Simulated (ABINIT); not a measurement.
NbC (Niobocarbide):

```
CELL_PARAMETERS angstrom
0.00000 2.23455 2.23455
2.23455 0.00000 2.23455
2.23455 2.23455 0.00000
ATOMIC_POSITIONS crystal
Nb 0.00000 0.00000 0.00000
C 0.50000 0.50000 0.50000
```

Base run:

```yaml
Program: ABINIT 10.8.3 (patched build)
Functional: r2SCAN
Potentials_or_basis: JTH PAW PBE v2.0
Cutoff: 626 eV
k_mesh: 10 × 10 × 10
Occupations: fermi-dirac, width 0.05 eV
Spin: no spin polarisation
```

Its results: band gap on the k mesh none (metal or under the smearing width); pressure 3.5 GPa.

Task: The run is repeated on the same cell with these changes: potentials or basis from JTH PAW PBE v2.0 to unnamed-code NC r2SCAN; cutoff from 626 eV to 1442 eV. What comes out?

Result: Band gap on the k mesh none (metal or under the smearing width); pressure 2.6 GPa.

Caveats: the PAW data sets were made with another functional, which shifts forces and pressure a little (some runs).

Run times: of two timed runs behind this (r2SCAN band structure; inputs of 2 atoms), the shorter took 52 s of wall time and the longer 7.6 min, on 4 MPI ranks of Intel Xeon Platinum 8259CL (Skylake/Cascade Lake). The hosts were shared, so the times are rough.
